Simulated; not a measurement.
Wanted: the native input for a run.

- Task: relaxation of cell and atoms
- Functional: PBEsol
- Potentials or basis: all-electron LAPW, scalar-relativistic
- Basis error allowed: 0.002 eV/atom
- k mesh: 6 × 6 × 6
- Occupations: fermi-dirac, width 0.05 eV
- Spin: no spin polarisation
- Target pressure: 20 GPa

The system is CuCl2.

```xyz
3
Lattice="4.5206 0.0000 0.0000 0.0000 4.5206 0.0000 0.0000 0.0000 4.3177" Properties=species:S:1:pos:R:3 pbc="T T T"
Cu    0.0000    0.0000    0.0000
Cl    0.0000    2.2603    0.0000
Cl    2.2603    0.0000    0.0000
```

Measurements of this composition are mostly on another form, of space group No. 12.

These files were run (other wordings do the same):

input.yaml

```yaml
crystal:
  lattice:
    - [4.520648, 0.0, 0.0]
    - [0.0, 4.520648, 0.0]
    - [0.0, 0.0, 4.317712]
  atoms:
    - { symbol: Cu, position: [0.0, 0.0, 0.0] }
    - { symbol: Cl, position: [0.0, 0.5, 0.0] }
    - { symbol: Cl, position: [0.5, 0.0, 0.0] }
kpoints:
  mp_grid: { grid: [6, 6, 6] }
scf:
  occupations: { method: fermi_dirac, width: 0.05 }
hamiltonian:
  xc: pbesol
  pseudopotentials: { kind: all_electron, lapw: { basis_error: 0.002 } }
output:
  forces: true
  stress: true
relax:
  f_tol: 0.005
  max_steps: 60
  cell: { p_target: 20 }
```

Potentials or basis: all-electron LAPW, scalar-relativistic.

Command:

```console
$ dft run input.yaml --threads 2 --pin off --max-ram 8192MiB --backend cpu --events-out ev --progress --plain --runs-dir out
```

It gave:

The relaxed volume is 16.26 Å³/atom and the relaxed cell is a = 4.349 Å, b = 4.349 Å, c = 2.579 Å, α = 90.00°, β = 90.00°, γ = 90.00°. The space group after relaxing (to 0.05 Å) is P4/mmm (No. 123) and the energy change on relaxing (the enthalpy is what falls) is +297.2 meV/atom. The ionic steps are 15, the pressure after relaxing is 20.0 GPa and the band gap on the k mesh is none (metal or under the smearing width).

Caveat: the volume moved by over 15 %; this functional lacks dispersion, which binds the layers, so the pressure and a relaxed spacing across them are unreliable; an odd number of electrons without spin polarisation forces a metal; a magnetic or distorted state may lie lower; the run has no spin polarisation; semilocal functionals often make such compounds metallic where correlation or magnetic order opens a gap, which also shifts bond lengths.

Run time: 2.7 min on 2 threads of Arm Neoverse V2, on a shared host, peak memory 0.47 GiB.
